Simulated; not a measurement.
Runs of the program on MnSe. It takes space group F-43m (No. 216, cubic). The conventional cell has a = 5.820 Å, b = 5.820 Å, c = 5.820 Å, α = 90.00°, β = 90.00°, γ = 90.00°. Se (site symmetry -43m) has 4 Mn at 2.52 Å as nearest neighbours. Around Mn (site symmetry -43m) lie 4 Se at 2.52 Å.

```csv
cell,pressure (GPa),moment (μB)
relaxed to 30 GPa,30.0,0.19
relaxed to 5 GPa,5.0,(a)
relaxed,0.0,4.87
relaxed to 10 GPa,10.0,3.96
```

Alike in all rows: task relaxation of cell and atoms; level PBEsol; potentials or basis all-electron LAPW, scalar-relativistic; spin collinear, ferromagnetic start; k mesh 8 × 8 × 8; smearing fermi-dirac 0.05 eV; basis error allowed 0.001 eV/atom.

Estimate the missing entries.

(a) 4.45.

Caveats: a cell with one magnetic atom can't hold antiferromagnetic order, which such compounds often take (some runs); the moment fell far below its start of 4 μB, so a state of higher moment may lie lower in energy (some runs); the starting moments weren't kept (some runs).

Time and hardware: 4 timed runs behind this (PBEsol cell relaxation; inputs of 2 atoms) took 54 s to 2.4 min of wall time each, on 2 threads of Arm Neoverse V1. The hosts were shared, so the times are rough. The program was a development build.
